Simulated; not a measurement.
Calculated ¹⁷O NMR of the central transition for ZrMo2O8

Cell: an entry of the Crystallography Open Database (COD), its atoms then relaxed with PBE in this cell.

```cif
data_ZrMo2O8
_symmetry_space_group_name_H-M 'C2/c'
_symmetry_Int_Tables_number 15
_cell_length_a 11.4330
_cell_length_b 7.9350
_cell_length_c 7.4600
_cell_angle_alpha 90.000
_cell_angle_beta 122.320
_cell_angle_gamma 90.000
loop_
_atom_site_label
_atom_site_type_symbol
_atom_site_symmetry_multiplicity
_atom_site_Wyckoff_symbol
_atom_site_fract_x
_atom_site_fract_y
_atom_site_fract_z
Zr Zr 4 e 0.5000 0.4797 0.7500
Mo Mo 8 f 0.7161 0.7795 0.7574
O7 O 8 f 0.6297 0.9635 0.6634
O11 O 8 f 0.6533 0.6646 0.9388
O15 O 8 f 0.3532 0.2958 0.7109
O19 O 8 f 0.5930 0.6134 0.5798
```

One atom of each set is listed; the run and its k-mesh use a cell of 22 atoms with edges of 6.96, 6.96, 7.46 Å.

Computed with an electronic-structure code: DFT, PBE, plane waves and PAW, scalar-relativistic, 420 eV cutoff, Γ-centred 4×4×4 k-points, Fermi–Dirac smearing 0.02 eV.

¹⁷O has I = 5/2 and Q = -25.58 mb (Pyykkö 2018); at 21.1 T its Larmor frequency is ν₀ = 121.8 MHz. Only the quadrupole interaction is simulated: positions count from each site's isotropic chemical shift, and J coupling is left out, as are shift anisotropy and dipolar coupling, which fast spinning averages.

Q: Give C_Q, η, the quadrupolar product P_Q = |C_Q|(1 + η²/3)^½, the second-order isotropic shift and the breadth of the pattern (fast magic-angle spinning) for each O site.

A: 

| site | first shell | C_Q (MHz) | η | P_Q (MHz) | δ_QIS (ppm) | breadth (kHz) |
| --- | --- | --- | --- | --- | --- | --- |
| O7 | 1 Mo at 1.69 Å | -1.07 | 0.49 | 1.12 | -0.503 | 0.142 |
| O11 | 2 Mo at 1.99–2.05 Å, 1 Zr at 2.14 Å | 2.19 | 0.90 | 2.46 | -2.45 | 0.666 |
| O15 | 1 Mo at 1.78 Å, 1 Zr at 2.12 Å, angle 137° | 2.54 | 0.15 | 2.55 | -2.63 | 0.715 |
| O19 | 1 Mo at 1.87 Å, 2 Zr at 2.22–2.30 Å | -2.71 | 0.97 | 3.10 | -3.90 | 1.05 |

δ_QIS = −(ν_Q²/30ν₀²)[I(I+1) − 3/4](1 + η²/3) × 10⁶ ppm with ν_Q = 3|C_Q|/[2I(2I−1)]; it falls as 1/B₀² in ppm, and the breadth as 1/B₀ in kHz.

Without spin–orbit coupling (the program notes it for Mo and Zr) the gradients can shift by some per cent, and by up to a factor of two, as the program warns.

The run behind this (22 atoms in its input) took 9.6 min (wall time) on one thread of Arm Neoverse N1. Command: `dft run input.yaml --threads 1 --pin off --max-ram 3072MiB --backend cpu --events-out ev --progress --plain --runs-dir out`. The host was shared, and the program was a development build.
